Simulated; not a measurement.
Slab: TiAg, a slab with vacuum.

```
Ag Ti
1.0
     2.90381    0.00000    0.00000
     0.00000    2.90381    0.00000
     0.00000    0.00000   29.17742
Ag Ti
4 4
Direct
  0.00000 0.50000 0.25705
  0.50000 0.00000 0.32771
  0.00000 0.50000 0.53578
  0.50000 0.00000 0.60644
  0.00000 0.50000 0.39927
  0.50000 0.00000 0.46422
  0.00000 0.50000 0.67800
  0.50000 0.00000 0.74295
```

The cell isn't the ideal one: the (0 0 1) slab of TiAg, cut from the database cell, not relaxed.

Program: an electronic-structure code. Alike in all runs: task band structure; level PBE; no spin polarisation; cell the (0 0 1) slab of TiAg, cut from the database cell, not relaxed; k mesh 9 × 9 × 1; smearing fermi-dirac 0.05 eV. Hardware: 4 threads of Arm Neoverse V2, on a shared host.

Task: Order these runs on this cell by their wall time, lowest first.
A. potentials or basis built-in PAW; cutoff (eV) 420
B. potentials or basis built-in PAW earlier set; cutoff (eV) 910
C. potentials or basis PseudoDojo standard (PBE files); cutoff (eV) 1143

Result: A (25 s), B (54 s), C (120 s).
